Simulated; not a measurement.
CdI2 (R-3m) under strain

CdI2 (R-3m) from a database of computed structures, relaxed with r2SCAN+rVV10. It is trigonal, R-3m (No. 166); conventional cell a = 4.249 Å, c = 41.298 Å, 35.87 Å³ an atom. Around Cd lie 6 I at 2.99 Å; around I lie 3 Cd at 2.99 Å.

The axes x, y and z are those of this cell:
```
Cd I
1.0
     2.12450    1.22658   13.76615
    -2.12450    1.22658   13.76615
     0.00000   -2.45316   13.76615
Cd I
2 4
Direct
  0.00000 0.00000 0.00000
  0.50000 0.50000 0.50000
  0.79174 0.79174 0.79174
  0.37493 0.37493 0.37493
  0.20826 0.20826 0.20826
  0.62507 0.62507 0.62507
```

Unstrained: PBE gives an indirect gap of 2.296 eV, from k = (0.109, 0.234, 0.234) to F; the least direct gap is 2.437 eV at F. With r2SCAN the valence top lies at k = (0.109, 0.234, 0.234) and the conduction bottom at F, 2.724 eV higher; the smallest vertical gap, at F, is 2.869 eV. The HSE06 gap is indirect, 3.235 eV (k = (0.109, 0.234, 0.234) to F), below the direct gap of 3.393 eV at F. Meshes: PBE 8×8×8, r2SCAN 8×8×8, HSE06 4×4×4. Strains are changes of length per length. After each strain the atoms were relaxed again with r2SCAN+rVV10 in this cell and within any symmetry left, so distortions that break it or need a larger cell weren't tested; points keep the names that they have in the unstrained zone. Calculated for a static, non-magnetic cell.

Changes of the least gap in eV (an overlap counts as a negative gap):
```tsv
strain	volume change (%)	space group	PBE	r2SCAN	HSE06
biaxial -5.36 % in x and y, z held	-10.4	R-3m	-0.360	-0.358	-0.374
epitaxial -4.99 % in the xy plane, free normal strain +3.71 %	-6.4	R-3m	-0.336	-0.341	-0.348
isotropic +0.35 % on every length	+1.1	R-3m	+0.015	+0.015	+0.016
```

Biaxial -5.36 % in x and y, z held. HSE06: the gap goes from 3.235 to 2.861 eV (-0.374 eV); the edges go from (0.109, 0.234, 0.234) → F to Γ → (0.234, -0.284, -0.284). Stress change with PBE, compression positive: xx +4.26, yy +4.26, zz +1.64 GPa.

Epitaxial -4.99 % in the xy plane, free normal strain +3.71 %. HSE06: the gap goes from 3.235 to 2.887 eV (-0.348 eV); the edges go from (0.109, 0.234, 0.234) → F to Γ → F. Stress change with PBE, compression positive: xx +3.28, yy +3.28, zz +0.26 GPa.

Isotropic +0.35 % on every length. HSE06: the gap goes from 3.235 to 3.251 eV (+0.016 eV). Stress change with PBE, compression positive: xx -0.25, yy -0.25, zz -0.16 GPa.

Spin-orbit coupling is left out, which matters wherever the heavy atoms make up the band edges.

Where an edge lies off the special points, it is a point of the mesh or the k point where a search put PBE's edge or least direct gap, reused for the other functionals, whose own edges may lie a little apart.

Coordinates of k points refer to the reciprocal vectors of the primitive cell of the runs.

Wall-clock times with 6 atoms in the input: PBE single point (4 runs), 12 to 18 s each; r2SCAN single point (4 runs), 28 to 40 s each; HSE06 single point (4 runs), 4.4 to 6 min each. They ran on 4 threads of Arm Neoverse V1. Launch command: `dft run input.yaml --threads 4 --pin off --max-ram 4608MiB --backend cpu --events-out ev --progress --plain --runs-dir out`. This isn't a like-for-like benchmark. The hosts were shared, so the times are rough. The program was a development build.
